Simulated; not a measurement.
## Calculated gradients around a point defect for CdTe with Se replacing Te

Defect: Se replacing Te, neutral cell, 54 atoms; a supercell of CdTe (zinc blende type, F-43m) built from a structure deposited in the COD, with the ions relaxed around the defect (PBE).

```cif
data_Cd27Te26Se
_symmetry_space_group_name_H-M 'F-43m'
_symmetry_Int_Tables_number 216
_cell_length_a 18.8400
_cell_length_b 18.8400
_cell_length_c 18.8400
_cell_angle_alpha 90.000
_cell_angle_beta 90.000
_cell_angle_gamma 90.000
loop_
_atom_site_label
_atom_site_type_symbol
_atom_site_symmetry_multiplicity
_atom_site_Wyckoff_symbol
_atom_site_fract_x
_atom_site_fract_y
_atom_site_fract_z
Cd1 Cd 16 e 0.4208 0.0792 0.4208
Cd3 Cd 24 g 0.7500 0.0830 0.7500
Cd5 Cd 48 h 0.7495 0.9165 0.5835
Cd14 Cd 4 d 0.7500 0.7500 0.7500
Cd18 Cd 16 e 0.0832 0.5832 0.9168
Se Se 4 a 0.5000 0.0000 0.5000
Te29 Te 48 h 0.6656 0.0009 0.6656
Te32 Te 16 e 0.8334 0.8334 0.6666
Te36 Te 16 e 0.1666 0.6666 0.8334
Te42 Te 24 f 0.0000 0.6670 0.0000
```

One atom of each set is listed; the run and its k-mesh use a cell of 54 atoms with edges of 13.32, 13.32, 13.32 Å.

Method: Kohn–Sham DFT, PBE, plane waves and PAW (field gradients read without the response of the frozen cores, which leaves them typically 4 to 6 % off), scalar-relativistic, 420 eV cutoff, Γ-centred 2×2×2 k-points, Fermi–Dirac smearing 0.01 eV.

V_zz is the principal component of the electric field gradient with the largest magnitude, and η = (V_xx − V_yy)/V_zz.

Question: List the sites by distance from the defect with their parameters.

Answer: The run is not spin-polarised.

| site | atoms alike | distance (Å) | V_zz (10²¹ V/m²) | η |
| --- | --- | --- | --- | --- |
| Se | 1 | 0.00 | 0.00 | – |
| Cd1 | 4 | 2.58 | -0.78 | 0.00 |
| Te29 | 12 | 4.41 | 2.85 | 0.31 |
| Cd5 | 12 | 5.20 | -0.19 | 0.62 |
| Te42 | 6 | 6.27 | 0.14 | 0.05 |
| Cd3 | 6 | 6.84 | -0.51 | 0.72 |
| Te32 | 4 | 7.69 | -0.53 | 0.00 |
| Te36 | 4 | 7.69 | -0.54 | 0.00 |
| Cd14 | 1 | 8.16 | 0.00 | – |
| Cd18 | 4 | 8.16 | 0.17 | 0.00 |

In the pure host every site is cubic and has no gradient, so all of these come from the defect and its images.

The impurity has 4 Cd at 2.58 Å.

The defect repeats with the cell of 54 atoms, so it feels its images. Cd3, Te32, Te36, Cd14 and Cd18 lie about as near to a second image as to the first, so V_zz and η there (zeros too) aren't those beside a lone defect. The relaxation keeps the site symmetry -43m of the start, so the impurity can't leave its site; a start off the site could end lower. Without spin–orbit coupling the gradients at and beside Te can be off by some per cent, at some sites by more. With a gap of 1.0 eV on this mesh, small gradients can still move by 0.1 × 10²¹ V/m² or more as the k-mesh gets denser. The cell keeps the host's lattice, and with the defect in it the PBE pressure is 8 GPa.

The run behind this (54 atoms in its input) took 3.3 min of wall time on 4 threads of AMD EPYC 9R14 (Zen 4), with a peak memory of 5.9 GiB. Command: `dft run input.yaml --threads 4 --pin off --max-ram 8192MiB --backend cpu --events-out ev --progress --plain --runs-dir out`. The machine was shared with other jobs. The program was a development build.
